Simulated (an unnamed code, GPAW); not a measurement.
This is a calculation of Mo2N for the unnamed code. The cell comes from a database or a generator and needn't be the stable form of this composition.

File input.yaml:

```yaml
crystal:
  lattice:
    - [1.4407811828, 0.8318354037, 5.0020960731]
    - [-1.4407811828, 0.8318354037, 5.0020960731]
    - [0.0, -1.6636708075, 5.0020960731]
  atoms:
    - { symbol: Mo, position: [0.75710852, 0.75710852, 0.75710852] }
    - { symbol: Mo, position: [0.24289148, 0.24289148, 0.24289148] }
    - { symbol: "N", position: [0.0, 0.0, 0.0] }
kpoints:
  mp_grid: { grid: [11, 11, 11] }
scf:
  occupations: { method: fermi_dirac, width: 0.05 }
hamiltonian:
  xc: pbesol
  pseudopotentials: { kind: all_electron, lapw: { basis_error: 0.001 } }
output:
  forces: true
  stress: true
  eigenvalues: true
  populations: true
```

Potentials or basis: all-electron LAPW, scalar-relativistic.

Command:

```bash
$ dft run input.yaml --threads 2 --pin off --max-ram 8192MiB --backend cpu --events-out ev --progress --plain --runs-dir out
```

Task: Translate it to GPAW 26.7.0 (ASE script). Potentials or basis there: PAW data sets generated for this functional, cutoff 800 eV.

Result: As run (cutoffs and basis follow the program's own potentials, and thresholds, step limits or extra output files can differ):

The input run.py:

```python
from ase import Atoms
from ase.dft.bandgap import bandgap
from ase.io import write
from ase.units import GPa
from gpaw import GPAW, PW, setup_paths

setup_paths.insert(0, '.')

atoms = Atoms(['Mo', 'Mo', 'N'],
              cell=[[1.4407811828, 0.8318354037, 5.0020960731],
                    [-1.4407811828, 0.8318354037, 5.0020960731],
                    [0.0, -1.6636708075, 5.0020960731]],
              scaled_positions=[[0.75710852, 0.75710852, 0.75710852],
                                [0.24289148, 0.24289148, 0.24289148],
                                [0.0, 0.0, 0.0]],
              pbc=True)

calc = GPAW(mode=PW(800),
            xc='PBEsol',
            kpts={'size': (11, 11, 11), 'gamma': True},
            occupations={'name': 'fermi-dirac', 'width': 0.05},
            nbands=31,
            convergence={'density': 1e-05, 'energy': 1e-05},
            maxiter=150,
            txt='gpaw.txt')
atoms.calc = calc
energy = atoms.get_potential_energy()
forces = atoms.get_forces()
stress = atoms.get_stress()
calc.write('gs.gpw')
write('result.traj', atoms)
print(f'Energy: {energy:.6f} eV')
print('Forces (eV/A):')
print(forces.round(4))
print('Stress (GPa):', (stress / GPa).round(3))
print('Fermi level:', round(calc.get_fermi_level(), 4), 'eV')
print(f'Gap: {bandgap(calc)[0]:.4f} eV, direct: {bandgap(calc, direct=True)[0]:.4f} eV')
```

Potentials or basis: PAW data sets generated in the run's folder for this functional, pw.

The run is started by

```console
$ gpaw-setup -f PBEsol Mo N
$ OMP_NUM_THREADS=1 python run.py
```

Both were run:

|  | unnamed code | GPAW |
| --- | --- | --- |
| Pressure | -7.0 GPa | -8.0 GPa |
| Largest force | 0.280 eV/Å | 0.291 eV/Å |

Where the unnamed code's input types no cutoff or centring, it takes its own default and a Γ-centred mesh.

Pressure is positive in compression.

Wall-clock times with 3 atoms in the input: PBEsol single point in the unnamed code, 40 s on 2 threads of Arm Neoverse V2. The hosts were shared, and the unnamed code was a development build.
